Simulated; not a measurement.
Crystal: IrO2.

```xyz
12
Lattice="4.9034 0.0000 0.0000 0.0000 4.9034 0.0000 0.0000 0.0000 4.9034" Properties=species:S:1:pos:R:3 pbc="T T T"
Ir    0.0000    0.0000    0.0000
Ir    0.0000    2.4517    2.4517
Ir    2.4517    0.0000    2.4517
Ir    2.4517    2.4517    0.0000
O     1.7155    1.7155    1.7155
O     3.1879    4.1672    0.7362
O     0.7362    3.1879    4.1672
O     4.1672    0.7362    3.1879
O     3.1879    3.1879    3.1879
O     1.7155    0.7362    4.1672
O     4.1672    1.7155    0.7362
O     0.7362    4.1672    1.7155
```

Measurements of this composition are mostly on another form, of space group No. 136.

```yaml
Program: an electronic-structure code
Task: relaxation of cell and atoms
Functional: revPBE
Potentials_or_basis: built-in PAW
Cutoff: "420 eV (not typed: the program's choice for these potentials)"
k_mesh: 6 × 6 × 6
Occupations: fermi-dirac, width 0.05 eV
Spin: no spin polarisation
```

At the start: volume 9.82 Å³/atom.

**Question.** How do energy, volume and symmetry change on relaxing?

**Answer.** It ends after 6 steps and the volume is 10.07 Å³/atom (+2.5 %); space group Pa-3 (No. 205, to 0.05 Å).

The path:
```csv
step,energy change (eV),largest force (eV/Å),volume (Å³)
1,0.0000,0.0263,117.89
2,-0.0474,0.0174,120.71
3,-0.0477,0.0014,120.70
4,-0.0640,0.0013,120.70
5,-0.0637,0.0000,120.79
6,-0.0641,0.0000,120.79
```

Final structure:
```
CELL_PARAMETERS angstrom
4.94322 0.00000 0.00000
0.00000 4.94322 0.00000
0.00000 0.00000 4.94322
ATOMIC_POSITIONS crystal
Ir 0.00000 0.00000 0.00000
Ir 0.00000 0.50000 0.50000
Ir 0.50000 0.00000 0.50000
Ir 0.50000 0.50000 0.00000
O 0.34840 0.34840 0.34840
O 0.65160 0.84840 0.15160
O 0.15160 0.65160 0.84840
O 0.84840 0.15160 0.65160
O 0.65160 0.65160 0.65160
O 0.34840 0.15160 0.84840
O 0.84840 0.34840 0.15160
O 0.15160 0.84840 0.34840
```

Caveat: the plane-wave basis is chosen anew once the cell has moved, so the energies of steps on either side of that aren't comparable; the pressure holds a Pulay correction of +0.8 GPa for the finite cutoff; the PAW data sets come from PBE, with cores solved anew for the run's functional, which leaves a small shift of forces and pressure.

A run of the revPBE cell relaxation behind this (12 atoms in its input) took 27 s (wall time) on 4 threads of Arm Neoverse V1, with a peak memory of 0.59 GiB. The command was `dft run input.yaml --threads 4 --pin off --max-ram 11264MiB --backend cpu --events-out ev --progress --plain --runs-dir out`. The host was shared, and the program was a development build.
